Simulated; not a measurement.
ScRu under changes of volume

One of the cells (16.430 Å³/atom); the others are scaled copies at fixed shape and fractional positions:

```
CELL_PARAMETERS angstrom
3.20300 0.00000 0.00000
0.00000 3.20300 0.00000
0.00000 0.00000 3.20300
ATOMIC_POSITIONS crystal
Ru 0.00000 0.00000 0.00000
Sc 0.50000 0.50000 0.50000
```

* Program: an electronic-structure code
* Functional: PBE
* Dispersion: D3(BJ)
* Potentials or basis: all-electron LAPW, non-relativistic
* Cutoff: 244 eV (chosen from the basis error)
* Basis error allowed: 0.001 eV/atom
* k mesh: 8 × 8 × 8
* Occupations: gaussian, width 0.01 eV
* Spin: collinear spin, ferromagnetic start
* Starting moments: [1.0, 0.0] μB
* Fixed moment: 1 μB
* Hubbard terms: Ru d U = 1 eV, Sc d U = 5.3 eV

```csv
volume (Å³/atom),energy over the lowest point (meV/atom),pressure (GPa)
15.444,?,?
15.773,13.18,6.4
16.102,3.47,3.1
16.430,0.00,0.3
16.759,2.18,-2.4
17.087,9.69,-4.9
17.416,22.00,-7.1
```

**Question.** What does the run at 15.444 Å³/atom give?

**Answer.** Energy over the lowest point 30.08 meV/atom; pressure 10.1 GPa.

Worked out: A Birch-Murnaghan fit of order 3 (a polynomial in V^(-2/3)) to the other rows has its minimum at 16.46 Å³/atom with B0 = V·E''(V) = 138 GPa and B' = 3.1. It gives 29.65 meV/atom at 15.444 Å³/atom, against the run's 30.08, and -dE/dV = 9.8 GPa, against 10.1.

Energies are extrapolated to zero smearing.

Caveats: U is the effective U less J, on atomic orbitals that reach past the spheres; relativity is left out, which matters for the heavier elements; the total moment is fixed, so each spin has its own Fermi level; the U is typed as a test and isn't derived for this compound.

Cost: 7 timed runs behind this (PBE+D3(BJ)+U single point; inputs of 2 atoms) took 33 to 38 s of wall time each (median 35 s), on one thread of Intel Xeon Platinum 8259CL (Skylake/Cascade Lake). Launch command: `dft run input.yaml --threads 1 --pin off --max-ram 2560MiB --backend cpu --events-out ev --progress --plain --runs-dir out`. The hosts were shared, so the times are rough. The program was a development build.
